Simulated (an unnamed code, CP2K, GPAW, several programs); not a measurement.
TlAsF6 (R-3): methods side by side

TlAsF6 (R-3) from a database structure, relaxed with r2SCAN+rVV10 in the unnamed code, was computed with several methods. The symmetry is R-3 (No. 148, trigonal); a = 7.345 Å, c = 7.402 Å in the conventional setting, 14.41 Å³ an atom. Tl has 12 F at 2.92–3.04 Å; As has 6 F at 1.74 Å; F has 1 As at 1.74 Å and 2 Tl at 2.92–3.04 Å. The values are computed, spin-unpolarised, and not measurements.

```
Tl As F
1.0
     3.67241    2.12027    2.46737
    -3.67241    2.12027    2.46737
     0.00000   -4.24054    2.46737
Tl As F
1 1 6
Direct
  0.00000 0.00000 0.00000
  0.50000 0.50000 0.50000
  0.69043 0.79752 0.42332
  0.79752 0.42332 0.69043
  0.20248 0.57668 0.30957
  0.42332 0.69043 0.79752
  0.57668 0.30957 0.20248
  0.30957 0.20248 0.57668
```

Gaps and times are for a single point on this cell; volume and bulk modulus come from each method's own relaxation or energy curve at fixed shape, which is too stiff where a cell has free coordinates or axes. Times are rough, from shared hosts (Arm Neoverse V2), and each method has its own mesh and cell size. A double dagger marks a value from a curve with shape and coordinates held. A star marks a curve whose lowest point is an end point. Gaps from k meshes are read at a limited set of points (mesh, symmetry points, PBE's band edges), so each method's own least gap may be somewhat smaller. Minimal bases can be far off for gaps. Curves at held shape can't give the bulk modulus of a layered or molecular crystal, so none is listed. GLLB-SC's gap includes the derivative discontinuity. d marks a direct gap, i an indirect one (no mark: not told apart), a dash a value that wasn't computed or didn't pass its checks.

| method | kind | gap (eV) | own volume (Å³/atom) | bulk modulus (GPa) | atoms computed | processor time |
| --- | --- | --- | --- | --- | --- | --- |
| light PBE (260 eV, its own mesh) | light plane-wave | 4.62 i | – | – | 8 | 1.6 s |
| PBE/SZV (CP2K) | small basis | 4.12 i | – | – | 8 | – |
| PBE | semilocal | 4.74 i | – | – | 8 | 13 s |
| r2SCAN | semilocal | 5.24 i | – | – | 8 | 28 s |
| PBE/DZVP (CP2K) | small basis | 4.55 i | 15.85*‡ | – | 8 | – |
| GLLB-SC (GPAW) | model potential | 6.74 | – | – | 8 | – |

Against r2SCAN (5.24 eV) the nearest gap at the points sampled is that of PBE (-0.50 eV) and the farthest that of GLLB-SC (GPAW) (+1.50 eV). r2SCAN is only a yardstick of convenience: semilocal gaps usually lie below measured ones, which GLLB-SC and hybrids aim to mend.

No spin-orbit coupling is included; it can move band edges with weight on the heavy atoms by tenths of an eV.
